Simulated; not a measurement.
input.yaml

```yaml
crystal:
  lattice:
    - [4.258, 0.0, 0.0]
    - [0.0, 4.258, 0.0]
    - [0.0, 0.0, 4.258]
  atoms:
    - { symbol: Cs, position: [0.5352278065, 0.5, 0.5] }
    - { symbol: Au, position: [0.0, 0.0, 0.0] }
basis:
  ecutwfc: 420
kpoints:
  mp_grid: { grid: [6, 6, 6] }
hamiltonian:
  xc: pbesol
scf:
  occupations: { method: gaussian, width: 0.02 }
output:
  forces: true
  stress: true
  eigenvalues: true
  populations: true
```

Run as
```bash
dft run input.yaml --threads 1 --pin off --max-ram 1331MiB --backend cpu --events-out ev --progress --plain --runs-dir out
```

All numbers below come from DFT PBEsol, scalar-relativistic, plane waves, PAW.

From the run's log, abridged:

```
Pseudopotentials: kind: paw
Pseudopotential: Cs, paw, valence charge 9, recommended cutoff 420 eV (normal)
Pseudopotential: Au, paw, valence charge 19, recommended cutoff 420 eV (normal)
Functional definition: PBEsol
Crystal: 2 atoms, lattice volume = 77.200 Å³
Basis set: ecut = 420 eV, 1503 PW (Γ), exchange–correlation on 60×60×60 points (8 copies of the dense FFT grid, shifted against one another)
Bands: 18, of which v1, the nominal top of the filled ones, is band 14 counted from 1 (13 counted from 0)
Symmetry: 8 space group operations
Space group: P4mm (ITA 99), of the structure as read, at distance tolerance 4.3e-5 Å
k-points: 40 of 216 (time reversal used)
Initial density: superposition of atomic densities (neutral atoms: chi_scale 0, normalization atom), corrected by the library's trained network
Initial wavefunctions: pseudopotential atomic-orbital guess
Functional: x = pbesol(κ = 0.804, μ = 0.12345679), c = pbesol(β = 0.046)
SCF iter   1: F=—  HF=-18593.210554 eV  |F-HF|=—  |Δ(HF+E_count)|=         —  Δρ=1.82e-3  dr2=3.85e-3  ethr=1.77e-3  ⟨swp⟩=6.3  Hψ=3820  notcnv=0
SCF iter   2: F=—  HF=-18593.211107 eV  |F-HF|=—  |Δ(HF+E_count)|=   5.53e-4  Δρ=8.85e-4  dr2=7.45e-4  ethr=1.37e-5  ⟨swp⟩=2.1  Hψ=1486  notcnv=0
SCF iter   3: F=—  HF=-18593.211215 eV  |F-HF|=—  |Δ(HF+E_count)|=   1.08e-4  Δρ=3.07e-4  dr2=9.56e-5  ethr=2.66e-6  ⟨swp⟩=2.5  Hψ=1027  notcnv=0
SCF iter   4: F=—  HF=-18593.211267 eV  |F-HF|=—  |Δ(HF+E_count)|=   5.25e-5  Δρ=7.03e-5  dr2=3.63e-6  ethr=3.41e-7  ⟨swp⟩=2.0  Hψ=1015  notcnv=0
SCF iter   5: F=—  HF=-18593.211272 eV  |F-HF|=—  |Δ(HF+E_count)|=   5.19e-6  Δρ=1.70e-5  dr2=2.75e-7  ethr=1.30e-8  ⟨swp⟩=2.0  Hψ=1110  notcnv=0
SCF iter   6: F=-18593.211272 eV  HF=-18593.211272 eV  |F-HF|=6.09e-9  |Δ(HF+E_count)|=   1.26e-7  Δρ=5.38e-6  dr2=2.64e-8  ethr=3.57e-10  ⟨swp⟩=6.0  Hψ=3232  notcnv=0
SCF 1 converged in 6 iterations: F = -18593.211272 eV  dr2 = 2.64e-8
SCF converged after 6 iterations
Free energy (F): -18593.211272 eV
Harris-Foulkes:  -18593.211272 eV  (|F-HF|=6.09e-9)
Internal energy: -18593.211272 eV  (E = F + TS)
E sigma→0 (E₀):  -18593.211272 eV
Fermi energy:    7.381469 eV
--- Per-component energies (eV) ---
  E_band       = -459.331084
  E_kinetic    = 750.775858
  E_local      = -3311.143385  (includes V_loc(G=0)·N_el)
  E_nonlocal   = 108.066001
  E_hartree    = 1390.835361
  E_xc         = -399.147502
  E_vxc        = -400.456055  (∫ρ·V_xc dr)
  E_paw        = -14550.277772  (= ΣΔE_a)
  E_vpaw       = -388.235925  (= ΣTr[D̂ρ^β])
  E_aug_tail   = 0.001372  (compensation charges beyond the density's cutoff)
  E_ewald      = -2582.774846
  E_core_change = 0.453639  (= ΣΔE_core)
  E_smearing   =  0.000000  (= −TS)
--- Forces (eV/Å), atoms counted from 1 ---
  atom   1  Cs    -0.11079062     0.00000000     0.00000000
  atom   2  Au     0.11081195     0.00000000     0.00000000
--- Stress (GPa, compression-positive) ---
       -0.794976       0.000000       0.000000
        0.000000      -0.755379       0.000000
        0.000000       0.000000      -0.755379
  P = ⅓ Tr σ = -0.7686 GPa (-7.686 kbar)
--- Band table (eV; the first three rows and the last of 40) ---
  k-point 0: bands = ["-96.6501", "-48.0563", "-48.0563", "-48.0543", "-14.4543", "-0.9988", "-0.9960", "-0.9960", "3.8832", "4.4354", "4.4502", "4.8532", "4.8637", "4.8637", "10.8856", "10.9625", "13.3997", "13.3997"]
  k-point 1: bands = ["-96.6501", "-48.0564", "-48.0563", "-48.0543", "-14.4406", "-1.2416", "-0.9854", "-0.9838", "4.2712", "4.4681", "4.5520", "4.8517", "4.8663", "4.8768", "10.6317", "10.9092", "12.6579", "12.7365"]
  k-point 2: bands = ["-96.6501", "-48.0566", "-48.0563", "-48.0543", "-14.4129", "-1.6653", "-0.9594", "-0.9591", "4.5142", "4.7328", "4.8648", "4.8719", "4.8901", "5.2432", "9.0172", "10.9221", "11.7559", "11.8159"]
  k-point 39: bands = ["-96.6500", "-48.0567", "-48.0567", "-48.0547", "-14.3003", "-1.5381", "-1.5381", "-1.5375", "4.8846", "4.8857", "4.8857", "5.0916", "5.0948", "6.9149", "8.4905", "8.4905", "8.5187", "15.8659"]
--- Löwdin populations: 2 sites ---
  site symbol q [e]
     0     Cs      8.3430
     1     Au     19.5573
  spilling = 0.003558 (of n_electrons = 28.000000)
```

The calculation finished and met its thresholds.

Spin–orbit coupling is left out, which can shift energies with elements as heavy as these.

Run time: the PBEsol single point behind this (2 atoms in its input) took 6.2 s of wall time on one thread (processor not recorded). The program was a development build.
